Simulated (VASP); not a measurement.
# Al2O3 (R-3) in VASP: a series of runs

Aim: see how the results for Al2O3 move with the level of theory and the settings. Levels: revPBE, PBEsol+D4, PBEsol+rVV10. Tasks: relaxation of cell and atoms.

All numbers are computed with VASP 6.6.1; they aren't measurements. Logs are shortened: lines on timing, memory, paths and dates and some standing lists are left out, and cuts for length are marked.

## Step 1: The crystal as given

Symmetry: R-3, No. 148, trigonal system. Conventional cell: a = 4.798 Å, b = 4.798 Å, c = 13.388 Å, α = 90.00°, β = 90.00°, γ = 120.00°. Al (site symmetry 3) is surrounded by 6 O at 1.83 to 2.00 Å. Al (site symmetry -3) is surrounded by 6 O at 1.92 Å. Al (site symmetry -3) has 6 O at 1.91 Å as nearest neighbours. O (site symmetry 1) has 4 Al at 1.83 to 2.00 Å as nearest neighbours.

Measurements of this composition are mostly on another form, of space group No. 167.

## Step 2: Relaxation of cell and atoms, revPBE

File INCAR:

```
SYSTEM = Al2O3
PREC     = Accurate       ! precision mode
ENCUT    = 600            ! plane-wave cutoff, eV
EDIFF    = 1E-6           ! SCF threshold, eV
ISMEAR   = -1             ! smearing method
SIGMA    = 0.05           ! smearing width, eV
LREAL    = .False.        ! projectors in reciprocal space
LASPH    = .True.         ! aspherical terms in the spheres
NELM     = 100            ! most SCF steps
ALGO     = Normal         ! electronic algorithm
ISIF     = 3              ! what is computed and relaxed
LWAVE    = .False.        ! write WAVECAR
LCHARG   = .False.        ! write CHGCAR
GGA      = RE             ! functional
IBRION   = 2              ! ionic algorithm
NSW      = 60             ! ionic steps
EDIFFG   = -0.01          ! ionic threshold
```

File KPOINTS:

```
regular mesh
0
Gamma
  7 7 7
  0 0 0
```

File POSCAR:

```
Al2O3
1.0
    2.3988000139      1.3849478338      4.4627087000
   -2.3988000139      1.3849478338      4.4627087000
    0.0000000000     -2.7698956675      4.4627087000
Al O
4 6
Direct
    0.6931981500      0.6931981500      0.6931981500
    0.3068018500      0.3068018500      0.3068018500
    0.5000000000      0.5000000000      0.5000000000
    0.0000000000      0.0000000000      0.0000000000
    0.1079725200      0.3960377100      0.7203614700
    0.2796385300      0.8920274800      0.6039622900
    0.6039622900      0.2796385300      0.8920274800
    0.3960377100      0.7203614700      0.1079725200
    0.7203614700      0.1079725200      0.3960377100
    0.8920274800      0.6039622900      0.2796385300
```

Potentials or basis: VASP PAW PBE potentials, release 64 (Al, O).

Launch:

```bash
> cat potpaw_PBE.64/Al/POTCAR potpaw_PBE.64/O/POTCAR > POTCAR
> mpirun -np 1 vasp_std > vasp.out
```

OUTCAR:

```text
SYSTEM = Al2O3
   PREC = Accurate
   ENCUT = 600
   EDIFF = 1E-6
   ISMEAR = -1
   LREAL = .False.
   LASPH = .True.
   NELM = 100
   ISIF = 3
   GGA = RE
   IBRION = 2
   NSW = 60
   EDIFFG = -0.01

 ion  position               nearest neighbor table
   1  0.693  0.693  0.693-   5 1.83   8 1.83   9 1.83  10 2.00   6 2.00   7 2.00   3 2.59   4 2.79
                             4 2.79   4 2.79   2 2.86   2 2.86   2 2.86   3 3.35   3 3.35   3 3.35
   2  0.307  0.307  0.307-  10 1.83   7 1.83   6 1.83   5 2.00   9 2.00   8 2.00   3 2.59   4 2.79
                             4 2.79   4 2.79   1 2.86   1 2.86   1 2.86   3 3.35   3 3.35   3 3.35
   3  0.500  0.500  0.500-   7 1.92   8 1.92   6 1.92   9 1.92   5 1.92  10 1.92   1 2.59   2 2.59
                             2 3.35   1 3.35   2 3.35   2 3.35   1 3.35   1 3.35
   4  0.000  0.000  0.000-   7 1.91   8 1.91   6 1.91   9 1.91   5 1.91  10 1.91   1 2.79   1 2.79
                             2 2.79   2 2.79   1 2.79   2 2.79
   5  0.108  0.396  0.720-   1 1.83   4 1.91   3 1.92   2 2.00
   6  0.280  0.892  0.604-   2 1.83   4 1.91   3 1.92   1 2.00
   7  0.604  0.280  0.892-   2 1.83   4 1.91   3 1.92   1 2.00
   8  0.396  0.720  0.108-   1 1.83   4 1.91   3 1.92   2 2.00
   9  0.720  0.108  0.396-   1 1.83   4 1.91   3 1.92   2 2.00
  10  0.892  0.604  0.280-   2 1.83   4 1.91   3 1.92   1 2.00

  LATTYP: Found a trigonal (rhomboedric) cell.
 ALAT       =     5.2524366679
 COS(alpha) =     0.5828459811

  Lattice vectors:

 A1 = (   2.3988000139,   1.3849478338,   4.4627087000)
 A2 = (  -2.3988000139,   1.3849478338,   4.4627087000)
 A3 = (   0.0000000000,  -2.7698956675,   4.4627087000)

Analysis of symmetry for initial positions (statically):
=====================================================================
 Subroutine PRICEL returns:
 Original cell was already a primitive cell.

 Routine SETGRP: Setting up the symmetry group for a
 trigonal (rhombohedral) supercell.

 Subroutine GETGRP returns: Found  6 space group operations
 (whereof  6 operations were pure point group operations)
 out of a pool of 12 trial point group operations.

The static configuration has the point symmetry S_6 .

Analysis of symmetry for dynamics (positions and initial velocities):
=====================================================================
 Subroutine PRICEL returns:
 Original cell was already a primitive cell.

 Routine SETGRP: Setting up the symmetry group for a
 trigonal (rhombohedral) supercell.

 Subroutine GETGRP returns: Found  6 space group operations
 (whereof  6 operations were pure point group operations)
 out of a pool of 12 trial point group operations.

The dynamic configuration has the point symmetry S_6 .

 Subroutine INISYM returns: Found  6 space group operations
 (whereof  6 operations are pure point group operations),
 and found     1 'primitive' translations

----------------------------------------------------------------------------------------

                                     Primitive cell

  volume of cell :      88.9564

  direct lattice vectors                    reciprocal lattice vectors
     2.398800014  1.384947834  4.462708700     0.208437551  0.120341476  0.074693052
    -2.398800014  1.384947834  4.462708700    -0.208437551  0.120341476  0.074693052
     0.000000000 -2.769895668  4.462708700     0.000000000 -0.240682952  0.074693052

  length of vectors
     5.252436668  5.252436668  5.252436668     0.252006618  0.252006618  0.252006618

  position of ions in fractional coordinates (direct lattice)
     0.693198150  0.693198150  0.693198150
     0.306801850  0.306801850  0.306801850
     0.500000000  0.500000000  0.500000000
     0.000000000  0.000000000  0.000000000
     0.107972520  0.396037710  0.720361470
     0.279638530  0.892027480  0.603962290
     0.603962290  0.279638530  0.892027480
     0.396037710  0.720361470  0.107972520
     0.720361470  0.107972520  0.396037710
     0.892027480  0.603962290  0.279638530

  ion indices of the primitive-cell ions
   primitive index   ion index
[... 46 lines left out ...]
     AMIX_MAG =   1.60;   BMIX_MAG =  1.00
  volume/ion in A,a.u.               =       8.90        60.03
  Fermi-wavevector in a.u.,A,eV,Ry     =   1.332793  2.518614 24.168548  1.776338
  Thomas-Fermi vector in A             =   2.461701
   LORBIT       =      0    0 simple, 1 ext, 2 COOP (PROOUT), +10 PAW based schemes
   GGA     = RE    functional components
   LHFCALC =     F    Hartree Fock is set to
   AEXX    =    0.0000 exact exchange contribution
   IVDW    =     0    specifies the selected vdW correction
   LEPSILON=     F    determine dielectric tensor
   LRPA    =     F    only Hartree local field effects (RPA)
 conjugate gradient relaxation of ions
 non-spin polarized calculation
  energy-cutoff  :      600.00
  volume of cell :       88.96
 maximum number of plane-waves:      3000
 NGX is ok and might be reduce to    42
   NGX = 21   NGY = 21   NGZ = 21

--------------------------------------- Ionic step        1  -------------------------------------------

 number of electron      47.9999995 magnetization

 Free energy of the ion-electron system (eV)
  ---------------------------------------------------
  ext. energy  EPLUGINS =         0.00000000
  ---------------------------------------------------
  free energy    TOTEN  =       -70.82502121 eV

  energy without entropy =      -70.82502121  energy(sigma->0) =      -70.82502121

------------------------ aborting loop because EDIFF is reached ----------------------------------------

  FORCE on cell =-STRESS in cart. coord.  units (eV):
  Direction    XX          YY          ZZ          XY          YZ          ZX
  --------------------------------------------------------------------------------------
  -------------------------------------------------------------------------------------
  Total        6.1889997      6.1889997      5.9833177      0.0000000      0.0000000      0.0000000
  in kB      111.4689211    111.4689211    107.7644206      0.0000001      0.0000000      0.0000000
  external PRESSURE =     110.2340876 kB  Pullay stress =       0.0000000 kB
[... 113 lines left out ...]
  FREE ENERGIE OF THE ION-ELECTRON SYSTEM (eV)
  ---------------------------------------------------
  free  energy   TOTEN  =       -70.9654591011 eV

  energy  without entropy=      -70.9654591010  energy(sigma->0) =      -70.96545910

[... ionic steps 4 to 8 ...]

--------------------------------------- Ionic step        9  -------------------------------------------

 number of electron      48.0000005 magnetization

------------------------ aborting loop because EDIFF is reached ----------------------------------------
[... 83 lines left out ...]
--------------------------------------- Ionic step       11  -------------------------------------------

 number of electron      48.0000005 magnetization

 Free energy of the ion-electron system (eV)
  ---------------------------------------------------
  ext. energy  EPLUGINS =         0.00000000
  ---------------------------------------------------
  free energy    TOTEN  =       -70.97150250 eV

  energy without entropy =      -70.97150250  energy(sigma->0) =      -70.97150250

 E-fermi :   6.1394     XC(G=0): -10.9306

 val. band max:        5.0389443776   @ k =   0.1429   0.1429   0.1429
 cond. band min:      10.6371462561   @ k =   0.0000   0.0000   0.0000
 fundamental gap:      5.5982018785
 Fermi energy:         6.1393929939

 k-point     1 :       0.0000    0.0000    0.0000
  band No.  band energies     occupation
      1     -13.8882      2.00000
      2     -11.7161      2.00000
      3     -11.3931      2.00000
      4     -11.3931      2.00000
      5     -11.3817      2.00000
      6     -11.3817      2.00000
[... 781 lines left out ...]
     29      16.3314      0.00000
     30      16.4653      0.00000

 [... further k-points ...]

------------------------ aborting loop because EDIFF is reached ----------------------------------------

  FORCE on cell =-STRESS in cart. coord.  units (eV):
  Direction    XX          YY          ZZ          XY          YZ          ZX
  --------------------------------------------------------------------------------------
  -------------------------------------------------------------------------------------
  Total       -0.0252740     -0.0252740      0.0145272     -0.0000000      0.0000000      0.0000000
  in kB       -0.4331814     -0.4331814      0.2489875     -0.0000000      0.0000000      0.0000000
  external PRESSURE =      -0.2057918 kB  Pullay stress =       0.0000000 kB
[... 25 lines left out ...]
  FREE ENERGIE OF THE ION-ELECTRON SYSTEM (eV)
  ---------------------------------------------------
  free  energy   TOTEN  =       -70.9715025046 eV

  energy  without entropy=      -70.9715025045  energy(sigma->0) =      -70.97150250

 reached required accuracy - stopping structural energy minimisation
```

Wall time 27 min (1 thread of Intel Xeon Platinum 8175M at 2.50GHz (Skylake/Cascade Lake), shared host); peak memory 0.36 GiB.

Results:

| Quantity | Value |
| --- | --- |
| Free energy | -70.9715 eV |
| Relaxed volume | 9.35 Å³/atom |
| Relaxed cell | a = 5.349 Å, b = 5.349 Å, c = 5.349 Å, α = 54.17°, β = 54.17°, γ = 54.17° |
| Space group after relaxing (to 0.05 Å) | R-3 (No. 148) |
| Energy gained by relaxing | 14.6 meV/atom |
| Ionic steps | 11 |
| Pressure after relaxing | 0.0 GPa |
| Largest force after relaxing | 0.005 eV/Å |
| Band gap on the k mesh | 5.60 eV, indirect (least direct gap 5.61 eV) |

Forces in eV/Å, atoms in the order of the input:
```
Al   0.000  0.000  0.004
Al   0.000  0.000 -0.004
Al   0.000  0.000  0.000
Al   0.000  0.000  0.000
O   -0.005  0.001  0.001
O   -0.002  0.005 -0.001
O   -0.004 -0.004 -0.001
O    0.004  0.004  0.001
O    0.002 -0.005  0.001
O    0.005 -0.001 -0.001
```

Step by step:
```
step  energy change (eV)  largest force (eV/Å)  pressure (GPa)  volume (Å³)
   1              0.0000                0.3204           11.02        88.96
   2             -0.0166                0.5664           -8.37        97.07
   3             -0.1404                0.1743            0.22        93.01
   4             -0.1404                0.1660            0.41        92.93
   5             -0.1455                0.0415            0.19        93.25
   6             -0.1456                0.0547            0.16        93.30
   7             -0.1462                0.0467           -0.11        93.46
   8             -0.1462                0.0453           -0.13        93.48
   9             -0.1464                0.0221            0.04        93.43
  10             -0.1464                0.0143            0.12        93.41
  11             -0.1465                0.0054           -0.02        93.48
```

Final structure:
```
Al O
1.0
     2.43529    1.40601    4.55013
    -2.43529    1.40601    4.55013
     0.00000   -2.81203    4.55013
Al O
4 6
Direct
  0.69285 0.69285 0.69285
  0.30715 0.30715 0.30715
  0.50000 0.50000 0.50000
  0.00000 0.00000 0.00000
  0.10740 0.39644 0.72021
  0.27979 0.89260 0.60356
  0.60356 0.27979 0.89260
  0.39644 0.72021 0.10740
  0.72021 0.10740 0.39644
  0.89260 0.60356 0.27979
```

Levels at points of the mesh, in eV from the valence-band top:
```
           k point  band 20  band 21  band 22  band 23  band 24  band 25  band 26  band 27  band 28  band 29
(0.00, 0.00, 0.00)    -0.72    -0.72    -0.07    -0.01    -0.01     5.60     8.76    10.50    11.30    11.30
```

Caveat: the PAW data sets were made with another functional, which shifts forces and pressure a little; an odd mesh through Γ misses points on the zone boundary, where band edges often lie.

## Step 3: Relaxation of cell and atoms, PBEsol+D4

File INCAR:

```
SYSTEM = Al2O3
PREC = Accurate
ENCUT = 600
EDIFF = 1E-6
ISMEAR = -1
SIGMA = 0.05
LREAL = .False.
LASPH = .True.
NELM = 80
ALGO = Normal
ISIF = 3
LWAVE = .False.
LCHARG = .False.
GGA = PS
IVDW = 13
IBRION = 2
NSW = 40
EDIFFG = -0.01
```

File KPOINTS:

```
Automatic mesh
0
Gamma
  7 7 7
  0 0 0
```

POSCAR is that of step 2.

Potentials or basis: VASP PAW PBE potentials, release 64 (Al, O).

Launch:

```bash
> cat potpaw_PBE.64/Al/POTCAR potpaw_PBE.64/O/POTCAR > POTCAR
> mpirun -np 1 vasp_std > vasp.out
```

It took 8.1 min on 1 thread of AMD EPYC 9R45 (Zen 5), shared host; peak memory 0.32 GiB.

Results (log left out):

- Free energy: -79.4047 eV
- Relaxed volume: 8.87 Å³/atom
- Relaxed cell: a = 5.243 Å, b = 5.243 Å, c = 5.243 Å, α = 54.45°, β = 54.45°, γ = 54.45°
- Space group after relaxing (to 0.05 Å): R-3 (No. 148)
- Energy gained by relaxing: 0.4 meV/atom
- Ionic steps: 8
- Pressure after relaxing: 0.0 GPa
- Largest force after relaxing: 0.004 eV/Å
- Band gap on the k mesh: 5.97 eV, indirect (least direct gap 5.99 eV)
- Dispersion energy per atom: -0.147 eV

Forces in eV/Å, atoms in the order of the input:
```
Al   0.000  0.000  0.001
Al   0.000  0.000 -0.001
Al   0.000  0.000  0.000
Al   0.000  0.000  0.000
O    0.004  0.000 -0.001
O    0.002 -0.003  0.001
O    0.002  0.003  0.001
O   -0.002 -0.003 -0.001
O   -0.002  0.003 -0.001
O   -0.004  0.000  0.001
```

The path:
| step | energy change (eV) | largest force (eV/Å) | pressure (GPa) | volume (Å³) |
| --- | --- | --- | --- | --- |
| 1 | 0.0000 | 0.1527 | 0.11 | 88.96 |
| 2 | -0.0024 | 0.0602 | -0.65 | 89.04 |
| 3 | -0.0026 | 0.0517 | -0.48 | 89.02 |
| 4 | -0.0035 | 0.0424 | 0.17 | 88.71 |
| 5 | -0.0035 | 0.0424 | 0.15 | 88.71 |
| 6 | -0.0037 | 0.0208 | -0.01 | 88.75 |
| 7 | -0.0037 | 0.0154 | -0.05 | 88.76 |
| 8 | -0.0037 | 0.0038 | 0.00 | 88.74 |

Final structure:
```
CELL_PARAMETERS angstrom
2.39880 1.38495 4.45170
-2.39880 1.38495 4.45170
0.00000 -2.76990 4.45170
ATOMIC_POSITIONS crystal
Al 0.69381 0.69381 0.69381
Al 0.30619 0.30619 0.30619
Al 0.50000 0.50000 0.50000
Al 0.00000 0.00000 0.00000
O 0.10869 0.39558 0.72161
O 0.27839 0.89131 0.60442
O 0.60442 0.27839 0.89131
O 0.39558 0.72161 0.10869
O 0.72161 0.10869 0.39558
O 0.89131 0.60442 0.27839
```

Levels at points of the mesh, in eV from the valence-band top:
| k point | band 21 | band 22 | band 23 | band 24 | band 25 | band 26 | band 27 | band 28 |
| --- | --- | --- | --- | --- | --- | --- | --- | --- |
| (0.00, 0.00, 0.00) | -0.76 | -0.03 | -0.01 | -0.01 | 5.97 | 8.85 | 10.82 | 11.61 |

Caveat: the PAW data sets were made with another functional, which shifts forces and pressure a little; an odd mesh through Γ misses points on the zone boundary, where band edges often lie.

## Step 4: Relaxation of cell and atoms, PBEsol+rVV10

INCAR, as its differences from that of step 3:

```diff
@@ -8,3 +8,3 @@
 LASPH = .True.
-NELM = 80
+NELM = 60
 ALGO = Normal
@@ -14,3 +14,6 @@
 GGA = PS
-IVDW = 13
+LUSE_VDW = .True.
+IVDW_NL = 2
+BPARAM = 20.0
+CPARAM = 0.0093
 IBRION = 2
```

KPOINTS is that of step 3.

POSCAR is that of step 3.

Launch:

```bash
> cat potpaw_PBE.64/Al/POTCAR potpaw_PBE.64/O/POTCAR > POTCAR
> mpirun -np 1 vasp_std > vasp.out
```

Run time: 11 min. Hardware: 1 thread of AMD EPYC 9R45 (Zen 5), shared host; peak memory 0.58 GiB.

It converged, with:

| Quantity | Value |
| --- | --- |
| Free energy | -77.3642 eV |
| Relaxed volume | 8.96 Å³/atom |
| Relaxed cell | a = 5.263 Å, b = 5.263 Å, c = 5.263 Å, α = 54.39°, β = 54.39°, γ = 54.39° |
| Space group after relaxing (to 0.05 Å) | R-3 (No. 148) |
| Energy gained by relaxing | 0.7 meV/atom |
| Ionic steps | 6 |
| Pressure after relaxing | 0.0 GPa |
| Largest force after relaxing | 0.003 eV/Å |
| Band gap on the k mesh | 5.84 eV, indirect (least direct gap 5.86 eV) |

Forces in eV/Å, atoms in the order of the input:
```
Al   0.000  0.000  0.003
Al   0.000  0.000 -0.003
Al   0.000  0.000  0.000
Al   0.000  0.000  0.000
O   -0.003  0.001  0.000
O   -0.001  0.003  0.000
O   -0.002 -0.002  0.000
O    0.002  0.002  0.000
O    0.001 -0.003  0.000
O    0.003 -0.001  0.000
```

The path:
| step | energy change (eV) | largest force (eV/Å) | pressure (GPa) | volume (Å³) |
| --- | --- | --- | --- | --- |
| 1 | 0.0000 | 0.1665 | 2.17 | 88.96 |
| 2 | 0.0010 | 0.1523 | -2.42 | 90.51 |
| 3 | -0.0070 | 0.0448 | -0.07 | 89.71 |
| 4 | -0.0072 | 0.0280 | -0.06 | 89.68 |
| 5 | -0.0073 | 0.0128 | -0.02 | 89.64 |
| 6 | -0.0073 | 0.0031 | 0.02 | 89.61 |

Final structure:
```
Al O
1.0
     2.40552    1.38883    4.47060
    -2.40552    1.38883    4.47060
     0.00000   -2.77766    4.47060
Al O
4 6
Direct
  0.69366 0.69366 0.69366
  0.30634 0.30634 0.30634
  0.50000 0.50000 0.50000
  0.00000 0.00000 0.00000
  0.10868 0.39551 0.72112
  0.27888 0.89132 0.60449
  0.60449 0.27888 0.89132
  0.39551 0.72112 0.10868
  0.72112 0.10868 0.39551
  0.89132 0.60449 0.27888
```

Levels at points of the mesh, in eV from the valence-band top:
```tsv
k point	band 21	band 22	band 23	band 24	band 25	band 26	band 27	band 28
(0.00, 0.00, 0.00)	-0.76	-0.04	-0.01	-0.01	5.84	8.76	10.69	11.49
```

Caveat: the PAW data sets were made with another functional, which shifts forces and pressure a little; an odd mesh through Γ misses points on the zone boundary, where band edges often lie. A hybrid or GW would open this gap; PBEsol tends to underestimate it.

## Step 5: Overview

```csv
level,gap on the mesh (eV),pressure (GPa),relaxed volume (Å³/atom)
revPBE,5.60,0.0,9.35
PBEsol+D4,5.97,0.0,8.87
PBEsol+rVV10,5.84,0.0,8.96
```

Alike in all rows: task relaxation of cell and atoms; potentials or basis VASP PAW PBE potentials, release 64 (Al, O); no spin polarisation; cell relaxed; k mesh 7 × 7 × 7; cutoff (eV) 600; smearing fermi-dirac 0.05 eV.

Caveats: the PAW data sets were made with another functional, which shifts forces and pressure a little; an odd mesh through Γ misses points on the zone boundary, where band edges often lie.

Absolute energies hang on the potentials; compare differences alone.
